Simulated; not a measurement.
Crystal: CaCl2.

```
Ca Cl
1.0
     6.40524    0.00000    0.00000
     0.00000    6.40524    0.00000
     0.00000    0.00000    4.18433
Ca Cl
2 4
Direct
  0.00000 0.00000 0.00000
  0.50000 0.50000 0.50000
  0.19680 0.80320 0.50000
  0.30320 0.30320 0.00000
  0.80320 0.19680 0.50000
  0.69680 0.69680 0.00000
```

The cell comes from a database or a generator and needn't be the stable form of this composition.

* Program: an electronic-structure code
* Task: relaxation of cell and atoms
* Functional: LDA
* Potentials or basis: built-in PAW
* Cutoff: 420 eV (not typed: the program's choice for these potentials)
* k mesh: 3 × 3 × 5
* Occupations: fermi-dirac, width 0.05 eV
* Spin: no spin polarisation

At the start: volume 28.61 Å³/atom.

Q: Where does the relaxation end?

A: It ends after 5 steps and the volume is 26.37 Å³/atom (-7.8 %); space group P4_2/mnm (No. 136, to 0.05 Å).

The path:
```
step  energy change (eV)  largest force (eV/Å)  volume (Å³)
   1              0.0000                0.0810       171.67
   2             -0.1265                0.0635       157.03
   3             -0.1288                0.0156       158.36
   4             -0.1289                0.0001       158.22
   5             -0.1286                0.0001       158.22
```

Final structure:
```
Ca Cl
1.0
     6.23686    0.00000    0.00000
     0.00000    6.23686    0.00000
     0.00000    0.00000    4.06762
Ca Cl
2 4
Direct
  0.00000 0.00000 0.00000
  0.50000 0.50000 0.50000
  0.19719 0.80281 0.50000
  0.30281 0.30281 0.00000
  0.80281 0.19719 0.50000
  0.69719 0.69719 0.00000
```

Caveat: the plane-wave basis is chosen anew once the cell has moved, so the energies of steps on either side of that aren't comparable; the PAW data sets come from PBE, with cores solved anew for the run's functional, which leaves a small shift of forces and pressure.

Run time: the LDA cell relaxation behind this (6 atoms in its input) took 7.3 s of wall time on 2 threads of Arm Neoverse V2, with a peak memory of 0.39 GiB. Launch command: `dft run input.yaml --threads 2 --pin off --max-ram 5632MiB --backend cpu --events-out ev --progress --plain --runs-dir out`. The host was shared, and the program was a development build.
